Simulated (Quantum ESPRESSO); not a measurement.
# ZrO2 under changes of volume

One of the cells (11.730 Å³/atom); the others are scaled copies at fixed shape and fractional positions:

```
CELL_PARAMETERS angstrom
5.14870 0.00000 0.00000
0.00000 5.20230 0.00000
-0.84776 0.00000 5.25516
ATOMIC_POSITIONS crystal
Zr 0.27620 0.46030 0.70900
Zr 0.72380 0.96030 0.79100
Zr 0.72380 0.53970 0.29100
Zr 0.27620 0.03970 0.20900
O 0.06940 0.16850 0.84630
O 0.93060 0.66850 0.65370
O 0.93060 0.83150 0.15370
O 0.06940 0.33150 0.34630
O 0.44900 0.74410 0.97920
O 0.55100 0.24410 0.52080
O 0.55100 0.25590 0.02080
O 0.44900 0.75590 0.47920
```

| Quantity | Value |
| --- | --- |
| Program | Quantum ESPRESSO 7.5 |
| Functional | PBE |
| Potentials or basis | SPMS 1.0 PBE |
| Cutoff | 952 eV |
| Density cutoff | 3810 eV |
| k mesh | 3 × 3 × 3 |
| Occupations | fermi-dirac, width 0.05 eV |
| Spin | no spin polarisation |

| volume (Å³/atom) | energy over the lowest point (meV/atom) | gap on the mesh (eV) | largest force (eV/Å) |
| --- | --- | --- | --- |
| 11.026 | ? | ? | ? |
| 11.261 | 36.90 | 3.92 | 0.357 |
| 11.495 | 16.98 | 3.85 | 0.234 |
| 11.730 | 4.87 | 3.77 | 0.151 |
| 11.965 | 0.00 | 3.69 | 0.157 |
| 12.199 | 1.74 | 3.62 | 0.230 |
| 12.434 | 9.33 | 3.55 | 0.320 |

Problem. What does the run at 11.026 Å³/atom give?

Solution. Energy over the lowest point 65.88 meV/atom; gap on the mesh 4.00 eV; largest force 0.502 eV/Å.

Worked out: A Birch-Murnaghan fit of order 3 (a polynomial in V^(-2/3)) to the other rows has its minimum at 12.02 Å³/atom with B0 = V·E''(V) = 223 GPa and B' = 4.0 at fixed shape and positions, which overstates the stiffness. It gives 65.71 meV/atom at 11.026 Å³/atom, against the run's 65.88. A straight line through the other rows of the gap, of slope -3.78 eV per unit of ln V, extrapolates to 4.00 eV, against the run's 4.00.

Energies are extrapolated to zero smearing.

Caveats: some runs use coarse meshes; an odd mesh through Γ misses points on the zone boundary, where band edges often lie. Spin-orbit coupling on Zr is left out.

Timing: 7 timed runs behind this (PBE single point; inputs of 12 atoms) took 2.3 to 3 min of wall time each (median 2.6 min), on one thread of Arm Neoverse V1. Launch command: `OMP_NUM_THREADS=1 pw.x -in pw.in > pw.out`. The hosts were shared, so the times are rough.
